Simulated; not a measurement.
## VRe: checking dH/dP = V

These are results of an electronic-structure code, DFT PBE, scalar-relativistic, plane waves, PAW, not measurements. (420 eV cutoff, 16×16×10 k-mesh, Gaussian smearing of 0.10 eV, no spin polarisation)

Reference structure (relaxed):

```
V Re
1.0
     1.52056   -2.18963    0.00000
     1.52056    2.18963    0.00000
     0.00000    0.00000    4.24735
V Re
1 1
Cartesian
  1.5206 0.0000 2.1237
  0.0000 0.0000 0.0000
```

Cell and atoms were relaxed at each target pressure within the start's symmetry (Cmmm), at zero temperature; other phases can be more stable under pressure. H = E + PV with P the target; E is the free energy at the smearing used, whose derivative the pressure is, per atom and counted from zero pressure. The mesh named is that at zero pressure; some other pressures ran on another.

Spin–orbit coupling is left out, which can shift energies with elements as heavy as these.

```tsv
P (GPa)	V (Å³/atom)	E − E0 (meV)	H − H0 (meV)
0	14.141	0.0	0.0
1	14.092	0.2	88.1
4	13.948	2.4	350.6
12	13.602	19.5	1038.3
25	13.119	74.6	2121.7
50	12.381	248.0	4111.9
90	11.502	626.3	7087.3
```

Task: Thermodynamics gives dH/dP = V along a relaxed path. Integrate V over P by the trapezoid rule and compare with the computed enthalpies.

Result: With 1 eV/Å³ = 160.22 GPa, each step adds the mean volume times ΔP / 160.22:
```tsv
P (GPa)	∫V dP (meV)	H − H0 (meV)	difference (meV)
1	88.1	88.1	0.0
4	350.6	350.6	0.0
12	1038.5	1038.3	0.2
25	2122.5	2121.7	0.8
50	4112.0	4111.9	0.1
90	7093.4	7087.3	6.1
```

V(P) curves upward, so the trapezoid rule runs high; integrating a smooth curve through the same points puts that excess at about 9.1 meV at 90 GPa, against the 6.1 meV found. What is left comes from the shape of V(P) between points this far apart, and from the mesh, the smearing and the stress tolerance.

Task: At 90 GPa, how much of the enthalpy change is stored energy and how much is the PV term?

Result: E rises by 626 meV/atom and PV is 90 × 11.502 / 160.22 = 6461 meV/atom, so PV makes 91 % of ΔH. So between rival structures at high pressure a small difference in volume can outweigh the difference in energy: 1 % of this volume is worth 64.6 meV/atom at this pressure.

Task: What bulk modulus do the lowest pressures give?

Result: From the pressures that the runs reached, -1.02 GPa (14.193 Å³) and 1.00 GPa (14.092 Å³), B = −ΔP/Δln V = 2.02 / 0.0071 = 283 GPa, a mean over that range.

Timing: 8 of the runs behind this (inputs of 2 atoms) needed 24 to 72 s of wall time each (median 51 s), on one thread of Arm Neoverse V2 (where recorded). For example: PBE cell relaxation, 72 s. Launch command of the longest: `dft run input.yaml --threads 1 --pin off --max-ram 2560MiB --backend cpu --events-out ev --progress --plain --runs-dir out`. Some hosts were shared, and the program was a development build.
